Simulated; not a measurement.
**Ba2NCl (R-3m), two-dimensional strain map**

Computed with DFT PBEsol, scalar-relativistic, plane waves, PAW. The runs took a 420 eV cutoff, a Γ-centred 9×9×9 mesh and Gaussian smearing (0.05 eV). No spin polarisation. Energies are free energies at this smearing, counted from the undisturbed cell; pressure is positive in compression.

The undisturbed cell (as given, not relaxed at this level; it stands at -2.4 GPa, and it needn't be the usual structure):

```
CELL_PARAMETERS angstrom
2.06613 1.19288 7.64794
-2.06613 1.19288 7.64794
0.00000 -2.38576 7.64794
ATOMIC_POSITIONS crystal
Ba 0.23146 0.23146 0.23146
Ba 0.76854 0.76854 0.76854
N 0.50000 0.50000 0.50000
Cl 0.00000 0.00000 0.00000
```

The cell is strained by p along both x and y and by q along z, fractional coordinates fixed. Points are written (p, q).

Energy above the undisturbed cell in meV/atom (a dash: not computed):

```
 p \ q  -0.050  -0.025  0.000  0.050
-0.050    31.6     9.9    0.3   15.2
 0.000    -3.8       –    0.0   38.9
 0.050       ?       –   76.8      ?
```

Q: Fill in the withheld energies.

A: (0.050, -0.050): 50.9; (0.050, 0.050): 129.8.

Cost: 9 of the runs behind this (PBEsol single point; inputs of 4 atoms) took 11 to 14 s of wall time each (median 13 s), on one thread (processor not recorded). The program was a development build.
